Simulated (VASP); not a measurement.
# Relaxation of the cell: cell relaxed at a low cutoff

Each of these inputs has this fault, where another one for the same material works. The last column compares the two results.

| Material | Functional | What happens |
|---|---|---|
| CdS, P1 (no. 1) | PBE | volume 19.57 in place of 20.71 Å³/atom; cell lengths a, b, c off by up to 1.9 % of the largest value |
| BaZrO₃, P1 (no. 1) | PBE | volume 14.22 in place of 15.2 Å³/atom; cell lengths a, b, c off by up to 2.2 % of the largest value |
| ZnSe, P1 (no. 1) | PBE | volume 22.56 in place of 23.55 Å³/atom; cell lengths a, b, c off by up to 1.5 % of the largest value |
| HfB₂, P1 (no. 1) | PBE | volume 9.884 in place of 9.943 Å³/atom |
| Ge, P-1 (no. 2) | r2SCAN | volume 19.74 in place of 22.72 Å³/atom; cell lengths a, b, c off by up to 4.6 % of the largest value |
| GaN, P1 (no. 1) | PBEsol | volume 10.88 in place of 11.36 Å³/atom; cell lengths a, b, c off by up to 1.5 % of the largest value |
| Y, P-1 (no. 2) | RPBE | volume 33.52 in place of 33.87 Å³/atom; cell lengths a, b, c off by up to 0.31 % of the largest value |
| InP, P1 (no. 1) | PBE | little changes: cell lengths a, b, c within 0.2 % of the largest value; volume within 0.4 % |

The input for CdS that works:

INCAR.step1:
```
  ALGO = Normal
  EDIFF = 1E-7
  EDIFFG = -0.01
  ENCUT = 400
  IBRION = 2
  ISIF = 3
  ISMEAR = 0
  KPAR = 4
  LASPH = T
  LCHARG = F
  LREAL = F
  LWAVE = F
  NELM = 100
  NSW = 60
  POTIM = 0.5
  PREC = Accurate
  SIGMA = 0.05
```

INCAR.step3, as INCAR.step1 but for:
```
- EDIFFG = -0.01
- IBRION = 2
- ISIF = 3
- NSW = 60
- POTIM = 0.5
+ ISIF = 2
+ NSW = 0
```

KPOINTS:
```
k-points
0
Gamma
  6 6 6
```

POSCAR.step1:
```
CdS
1.0
   -0.0115890000      2.8550480000      2.8368310000
    2.8154060000      0.0091960000      2.8160460000
    2.8107740000      2.8296310000      0.0138280000
Cd S
1 1
Direct
   -0.0058140000      0.0050850000      0.0052870000
    0.5058140000      0.4949150000      0.4947130000
```

POSCAR.step3:
```
CdS
1.0
    0.0000395815      2.7474464588      2.7468365253
    2.7440416896     -0.0001001180      2.7470373646
    2.7441157445      2.7477327595     -0.0002006095
Cd S
1 1
Direct
    0.9996929188      0.0003039809      0.0003002078
    0.5003070812      0.4996960191      0.4996997922
```

Commands (each step's output is kept before the next begins):
```
cat potpaw_PBE.64/Cd/POTCAR potpaw_PBE.64/S/POTCAR > POTCAR
cp INCAR.step1 INCAR
cp POSCAR.step1 POSCAR
mpirun -np 4 vasp_std > vasp.out
cp CONTCAR POSCAR
mpirun -np 4 vasp_std > vasp.out
cp CONTCAR POSCAR
cp INCAR.step3 INCAR
cp POSCAR.step3 POSCAR
mpirun -np 4 vasp_std > vasp.out
```

Changes against the working input:
```
(all steps)
- PREC = Accurate
- ENCUT = 400
+ PREC = Low
+ ENCUT = 250
```

The working inputs serve as the yardstick here. Their own meshes and cutoffs needn't be converged.

Timing: 24 timed runs behind this (inputs of 2 to 5 atoms) took 20 s to 2.4 h of wall time each (median 96 s), on 4 to 8 MPI ranks of various AMD EPYC and Intel Xeon processors. Among them: RPBE relaxation (2 atoms), 25 min on 8 MPI ranks; PBE relaxation (5 runs, 2 to 5 atoms), 20 to 70 min each on 4 to 8 MPI ranks; PBEsol relaxation (2 atoms), 31 min on 8 MPI ranks; r2SCAN relaxation (2 atoms), 2.4 h on 4 MPI ranks. The times give a sense of scale, and aren't a controlled comparison. The hosts were shared with other jobs, which can slow a run.
